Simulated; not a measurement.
# Compressing RhPb2: a fit and a missing row

RhPb2, I4/mcm, a = 6.807 Å, c = 5.918 Å. The structure is a COD entry; whether it is the stable form wasn't checked. The program: PBE, PAW, 420 eV, Γ-centred 8×8×8 mesh on 6 atoms, Gaussian smearing 0.10 eV; no spin polarisation. Shape and atoms are relaxed at each volume; pressure is positive in compression.

```
V (Å³/atom) P (GPa)
     20.112        ?
     20.798     9.72
     21.483     5.84
     22.169     2.65
     22.855     0.00
     23.540    -2.18
     24.226    -3.98
     25.140    -5.87
```

Question: Take V0 = 22.855 Å³/atom, fit the third-order Birch–Murnaghan form to the other rows, and predict the missing pressure.

Answer: With the Eulerian strain f = ½[(V0/V)^(2/3) − 1] and y = P/[3f(1 + 2f)^(5/2)], the form is the line y = B0 + 1.5 B0 (B0′ − 4) f. Rows (f, y): 0.03245, 85.3; 0.02107, 83.3; 0.01026, 81.8; -0.00975, 78.3; -0.01905, 76.7; -0.03078, 74.5. Means f = 0.0007000, y = 79.983; Σ(Δf)² = 0.003005, ΣΔfΔy = 0.5088; the slope is their ratio. y = 79.86 + 169.3 f GPa, so B0 = 79.9 GPa and B0′ = 4 + 2 × (169.3)/(3 × 79.86) = 5.41. At V = 20.112, f = 0.04449, y = 87.39 and P = 14.43 GPa. The run gave 14.43 GPa, the same to the digits shown.

Spin–orbit coupling is left out, which can shift energies with elements as heavy as these.

Cost: 8 runs of about 16 core-minutes in all, on Arm Neoverse V1 (shared hosts).